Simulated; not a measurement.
A plane-wave DFT run (scalar-relativistic PAW potentials unless the input names others): input and command.

```yaml
crystal:
  lattice:
    - [4.0605959511, 0.0, 0.0]
    - [0.0, 4.0605959511, 0.0]
    - [0.0, 0.0, 4.0605959511]
  atoms:
    - { symbol: Sn, position: [0.0, 0.0, 0.0] }
    - { symbol: Pt, position: [0.0, 0.5, 0.5] }
    - { symbol: Pt, position: [0.5, 0.0, 0.5] }
    - { symbol: Pt, position: [0.5, 0.5, 0.0] }
basis:
  ecutwfc: 420
kpoints:
  mp_grid: { grid: [10, 10, 10] }
hamiltonian:
  xc: pbe96
scf:
  occupations: { method: gaussian, width: 0.1 }
  max_iter: 75
output:
  forces: true
  eigenvalues: true
  stress: true
```

```bash
dft run input.yaml --threads 1 --pin off --max-ram 2560MiB --backend cpu --events-out ev --progress --plain --runs-dir out
```

Q: What will the program do with this input?

A: The program refuses it, because of an unknown functional (hamiltonian.xc: "pbe" → "pbe96"). With the sound run's settings it is accepted.

Abridged log:
```
Error: YAML parse error: error: line 16 column 7: hamiltonian.xc: unknown variant `pbe96`, expected one of `lda`, `lda-pw`, `pw92`, `pbe`, `pbesol`, `rpbe`, `revpbe`, `blyp`, `pbe0`, `revpbe0`, `b3lyp`, `b3lyp5`, `hse06`, `wpbeh`, `hiss`, `lc_wpbe`, `cam_b3lyp`, `hf`, `r2scan`, `r2scanh`, `r2scan0`, `r2scan50`
  --> <input>:16:7
   |
14 |   mp_grid: { grid: [10, 10, 10] }
15 | hamiltonian:
16 |   xc: pbe96
   |       ^ hamiltonian.xc: unknown variant `pbe96`, expected one of `lda`, `lda-pw`, `pw92`, `pbe`, `pbesol`, `rpbe`, `revpbe`, `blyp`, `pbe0`, `revpbe0`, `b3lyp`, `b3lyp5`, `hse06`, `wpbeh`, `hiss`, `lc_wpbe`, `cam_b3lyp`, `hf`, `r2scan`, `r2scanh`, `r2scan0`, `r2scan50`
17 | scf:
18 |   occupations: { method: gaussian, width: 0.1 }
   |
```